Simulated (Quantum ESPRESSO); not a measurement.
# FeSi2 (Linzhiite) (P4/mmm) in Quantum ESPRESSO: further runs, part 2 of 2

Quantum ESPRESSO 7.5.

## Step 10: Band structure, PBEsol, collinear spin, ferromagnetic start

The input, pw.in:

```
&CONTROL
  calculation = 'scf'
  prefix = 'pwscf'
  outdir = './tmp'
  pseudo_dir = './pseudo'
  tprnfor = .true.
  tstress = .true.
  disk_io = 'low'
/
&SYSTEM
  ibrav = 0
  celldm(1) = 8
  nat = 3
  ntyp = 2
  ecutwfc = 56
  ecutrho = 448
  nbnd = 22
  occupations = 'smearing'
  smearing = 'fd'
  degauss = 0.00367493
  nspin = 2
  starting_magnetization(1) = 0.1875
  starting_magnetization(2) = 0
/
&ELECTRONS
  conv_thr = 6d-10
  electron_maxstep = 120
  mixing_beta = 0.3
/
ATOMIC_SPECIES
Fe    55.8450 fe_pbesol_v1.5.uspp.F.UPF
Si    28.0850 si_pbesol_v1.uspp.F.UPF
CELL_PARAMETERS alat
  0.6340031148119   0.0000000000000   0.0000000000000
  0.0000000000000   0.6340031148119   0.0000000000000
  0.0000000000000   0.0000000000000   1.2113144458851
ATOMIC_POSITIONS crystal
Fe     0.0000000000    0.0000000000    0.0000000000
Si     0.5000000000    0.5000000000    0.7300000000
Si     0.5000000000    0.5000000000    0.2700000000
K_POINTS automatic
10 10 5 0 0 0
```

The input, bands.in:

```
&CONTROL
  calculation = 'bands'
  prefix = 'pwscf'
  outdir = './tmp'
  pseudo_dir = './pseudo'
  disk_io = 'low'
  verbosity = 'high'
/
&SYSTEM
  ibrav = 0
  celldm(1) = 8
  nat = 3
  ntyp = 2
  ecutwfc = 56
  ecutrho = 448
  nbnd = 22
  occupations = 'smearing'
  smearing = 'fd'
  degauss = 0.00367493
  nspin = 2
  starting_magnetization(1) = 0.1875
  starting_magnetization(2) = 0
/
&ELECTRONS
  conv_thr = 1d-08
  electron_maxstep = 120
  mixing_beta = 0.3
  diago_full_acc = .true.
  startingwfc = 'random'
/
ATOMIC_SPECIES
Fe    55.8450 fe_pbesol_v1.5.uspp.F.UPF
Si    28.0850 si_pbesol_v1.uspp.F.UPF
CELL_PARAMETERS alat
  0.6340031148119   0.0000000000000   0.0000000000000
  0.0000000000000   0.6340031148119   0.0000000000000
  0.0000000000000   0.0000000000000   1.2113144458851
ATOMIC_POSITIONS crystal
Fe     0.0000000000    0.0000000000    0.0000000000
Si     0.5000000000    0.5000000000    0.7300000000
Si     0.5000000000    0.5000000000    0.2700000000
K_POINTS crystal
60
 0.0000000000  0.0000000000  0.0000000000 1
 0.0000000000  0.0833333333  0.0000000000 1
 0.0000000000  0.1666666667  0.0000000000 1
 0.0000000000  0.2500000000  0.0000000000 1
 0.0000000000  0.3333333333  0.0000000000 1
 0.0000000000  0.4166666667  0.0000000000 1
 0.0000000000  0.5000000000  0.0000000000 1
 0.0833333333  0.5000000000  0.0000000000 1
 0.1666666667  0.5000000000  0.0000000000 1
 0.2500000000  0.5000000000  0.0000000000 1
 0.3333333333  0.5000000000  0.0000000000 1
 0.4166666667  0.5000000000  0.0000000000 1
 0.5000000000  0.5000000000  0.0000000000 1
 0.4500000000  0.4500000000  0.0000000000 1
 0.4000000000  0.4000000000  0.0000000000 1
 0.3500000000  0.3500000000  0.0000000000 1
 0.3000000000  0.3000000000  0.0000000000 1
 0.2500000000  0.2500000000  0.0000000000 1
 0.2000000000  0.2000000000  0.0000000000 1
 0.1500000000  0.1500000000  0.0000000000 1
 0.1000000000  0.1000000000  0.0000000000 1
 0.0500000000  0.0500000000  0.0000000000 1
 0.0000000000  0.0000000000  0.0000000000 1
 0.0000000000  0.0000000000  0.1666666667 1
 0.0000000000  0.0000000000  0.3333333333 1
 0.0000000000  0.0000000000  0.5000000000 1
 0.0000000000  0.0714285714  0.5000000000 1
 0.0000000000  0.1428571429  0.5000000000 1
 0.0000000000  0.2142857143  0.5000000000 1
 0.0000000000  0.2857142857  0.5000000000 1
 0.0000000000  0.3571428571  0.5000000000 1
 0.0000000000  0.4285714286  0.5000000000 1
 0.0000000000  0.5000000000  0.5000000000 1
 0.0714285714  0.5000000000  0.5000000000 1
 0.1428571429  0.5000000000  0.5000000000 1
 0.2142857143  0.5000000000  0.5000000000 1
 0.2857142857  0.5000000000  0.5000000000 1
 0.3571428571  0.5000000000  0.5000000000 1
 0.4285714286  0.5000000000  0.5000000000 1
 0.5000000000  0.5000000000  0.5000000000 1
 0.4545454545  0.4545454545  0.5000000000 1
 0.4090909091  0.4090909091  0.5000000000 1
 0.3636363636  0.3636363636  0.5000000000 1
 0.3181818182  0.3181818182  0.5000000000 1
 0.2727272727  0.2727272727  0.5000000000 1
 0.2272727273  0.2272727273  0.5000000000 1
 0.1818181818  0.1818181818  0.5000000000 1
 0.1363636364  0.1363636364  0.5000000000 1
 0.0909090909  0.0909090909  0.5000000000 1
 0.0454545455  0.0454545455  0.5000000000 1
 0.0000000000  0.0000000000  0.5000000000 1
 0.0000000000  0.5000000000  0.0000000000 1
 0.0000000000  0.5000000000  0.1666666667 1
 0.0000000000  0.5000000000  0.3333333333 1
 0.0000000000  0.5000000000  0.5000000000 1
 0.5000000000  0.5000000000  0.0000000000 1
 0.5000000000  0.5000000000  0.1250000000 1
 0.5000000000  0.5000000000  0.2500000000 1
 0.5000000000  0.5000000000  0.3750000000 1
 0.5000000000  0.5000000000  0.5000000000 1
```

Potentials or basis: GBRV 1.5 PBEsol.

Started as:

```console
OMP_NUM_THREADS=1 mpirun -n 2 pw.x -nk 2 -in pw.in > pw.out
OMP_NUM_THREADS=1 mpirun -n 2 pw.x -nk 2 -in bands.in > bands.out
```

Hardware: 2 MPI ranks of Intel Xeon 6975P-C (Granite Rapids), shared host.

It converged, with:

```yaml
Free_energy: -3665.7466 eV
Pressure: -1.6 GPa
Largest_force: 0.253 eV/Å
Band_gap_on_the_k_mesh: none (metal or under the smearing width)
Net_moment: 0.00 μB per cell
Absolute_moment: 0.00 μB per cell
Valence_electrons_inside_the_program's_atomic_spheres: Fe 14.44; Si 1.84
```

Forces on the atoms (eV/Å):
```
Fe   0.000  0.000  0.000
Si   0.000  0.000 -0.253
Si   0.000  0.000  0.253
```

Stress tensor (GPa, compression positive):
```
-1.05  0.00  0.00
 0.00 -1.05  0.00
 0.00  0.00 -2.81
```

Levels at the corners of the path, in eV from the Fermi level:
Spin up:
| point | band 9 | band 10 | band 11 | band 12 | band 13 | band 14 | band 15 | band 16 |
| --- | --- | --- | --- | --- | --- | --- | --- | --- |
| Γ | -1.67 | -1.54 | -1.54 | -0.66 | 4.53 | 4.53 | 6.41 | 7.17 |
| X | -3.85 | -3.21 | -2.12 | -1.12 | 0.11 | 1.44 | 2.29 | 7.89 |
| M | -4.47 | -3.20 | -2.28 | 0.17 | 0.40 | 2.59 | 2.97 | 2.97 |
| Γ | -1.67 | -1.54 | -1.54 | -0.66 | 4.53 | 4.53 | 6.41 | 7.17 |
| Z | -2.37 | -1.58 | -1.58 | -0.66 | 2.45 | 5.63 | 5.63 | 6.36 |
| R | -3.17 | -2.47 | -2.11 | -1.13 | 0.59 | 2.26 | 4.89 | 4.89 |
| A | -3.36 | -3.36 | -1.83 | 0.17 | 0.42 | 0.42 | 1.16 | 2.83 |
| Z | -2.37 | -1.58 | -1.58 | -0.66 | 2.45 | 5.63 | 5.63 | 6.36 |
| X | -3.85 | -3.21 | -2.12 | -1.12 | 0.11 | 1.44 | 2.29 | 7.89 |
| R | -3.17 | -2.47 | -2.11 | -1.13 | 0.59 | 2.26 | 4.89 | 4.89 |
| M | -4.47 | -3.20 | -2.28 | 0.17 | 0.40 | 2.59 | 2.97 | 2.97 |
| A | -3.36 | -3.36 | -1.83 | 0.17 | 0.42 | 0.42 | 1.16 | 2.83 |
Spin down:
| point | band 8 | band 9 | band 10 | band 11 | band 12 | band 13 | band 14 | band 15 | band 16 | band 17 |
| --- | --- | --- | --- | --- | --- | --- | --- | --- | --- | --- |
| Γ | -3.63 | -1.67 | -1.54 | -1.54 | -0.66 | 4.53 | 4.53 | 6.41 | 7.17 | 8.01 |
| X | -4.47 | -3.85 | -3.21 | -2.12 | -1.12 | 0.11 | 1.44 | 2.29 | 7.89 | 8.60 |
| M | -4.47 | -4.47 | -3.20 | -2.28 | 0.17 | 0.40 | 2.59 | 2.97 | 2.97 | 3.46 |
| Γ | -3.63 | -1.67 | -1.54 | -1.54 | -0.66 | 4.53 | 4.53 | 6.41 | 7.17 | 8.01 |
| Z | -3.61 | -2.37 | -1.58 | -1.58 | -0.66 | 2.45 | 5.63 | 5.63 | 6.36 | 6.75 |
| R | -6.24 | -3.17 | -2.47 | -2.11 | -1.13 | 0.59 | 2.26 | 4.89 | 4.89 | 7.81 |
| A | -4.48 | -3.36 | -3.36 | -1.82 | 0.17 | 0.42 | 0.42 | 1.16 | 2.83 | 3.87 |
| Z | -3.61 | -2.37 | -1.58 | -1.58 | -0.66 | 2.45 | 5.63 | 5.63 | 6.36 | 6.75 |
| X | -4.47 | -3.85 | -3.21 | -2.12 | -1.12 | 0.11 | 1.44 | 2.29 | 7.89 | 8.60 |
| R | -6.24 | -3.17 | -2.47 | -2.11 | -1.13 | 0.59 | 2.26 | 4.89 | 4.89 | 7.81 |
| M | -4.47 | -4.47 | -3.20 | -2.28 | 0.17 | 0.40 | 2.59 | 2.97 | 2.97 | 3.46 |
| A | -4.48 | -3.36 | -3.36 | -1.82 | 0.17 | 0.42 | 0.42 | 1.16 | 2.83 | 3.87 |

Caveat: the starting moments collapsed, and a magnetic state may lie lower.

## Step 11: The reference run

An earlier run on the cell as given: functional PBEsol; potentials or basis GBRV 1.5 PBEsol; cutoff 762 eV; density cutoff 6095 eV; k mesh 10 × 10 × 5; occupations fermi-dirac, width 0.05 eV; collinear spin, ferromagnetic start; starting moments [3.0, 0.0, 0.0] μB.

* Pressure: -1.6 GPa
* Largest force: 0.253 eV/Å
* Band gap on the k mesh: none (metal or under the smearing width)
* Net moment: 0.00 μB per cell
* Absolute moment: 0.00 μB per cell
* Valence electrons inside the program's atomic spheres: Fe 14.44; Si 1.84
